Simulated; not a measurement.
The elements of this relaxed crystal are hidden behind letters.

```
lattice vectors (Å)
   3.2992    0.0000    0.0000
  -1.6496    2.8572    0.0000
   0.0000    0.0000    5.2013
fractional positions
X 0.3333 0.6667 0.4967
Z 0.6667 0.3333 0.0036
Q 0.3333 0.6667 0.8826
Q 0.6667 0.3333 0.3892
```

Level of theory: DFT PBE, scalar-relativistic, plane waves, PAW. Settings of the last relaxation (4-atom cell): 420 eV, 12×12×6 k points, Gaussian smearing of 0.02 eV, no spin polarisation.

- Space group: P3m1 (No. 156)
- Conventional cell: a = 3.299 Å, c = 5.201 Å
- Volume per atom: 12.26 Å³
- Density: 4.12 g/cm³
- Formation energy: −2.026 eV/atom
- Gap on the 12×12×6 mesh of the 4-atom cell: 1.73 eV

Energies are uncorrected and count from the elements' standard states at the same level.

**Question.** X is an s-block element of period 3, Z is a d-block element of period 4 and Q is a p-block element of period 2. Which elements are they?

**Answer.** X = Mg, Z = Zn, Q = O, so the formula is MgZnO2. Density times volume gives a mean mass of 4.12 × 12.26/1.6605 = 30.4 u per atom, and this set has 30.4 u. Around Mg lie 4 O at 1.99–2.01 Å; Zn has 4 O at 2.01 Å; around O on its first site lie 3 Zn at 2.01 Å and 1 Mg at 2.01 Å; 1 more site not described. Other sets within the hints have nearly the same mass, so mass alone doesn't settle it; this one was computed.

Kohn–Sham gaps at this level usually fall short of measured ones. A later test with randomly moved atoms came back to the same energy, though modes that don't fit the test's cell weren't probed.

Wall times with 4 atoms in the input, where recorded: PBE single point, 2 s; PBE cell relaxation, 34 s. They ran on one thread of Arm Neoverse V2. Launch command: `dft run input.yaml --threads 1 --pin off --max-ram 2560MiB --backend cpu --events-out ev --progress --plain --runs-dir out`. The times give a sense of scale, and aren't a controlled comparison. The hosts were shared, and the program was a development build.
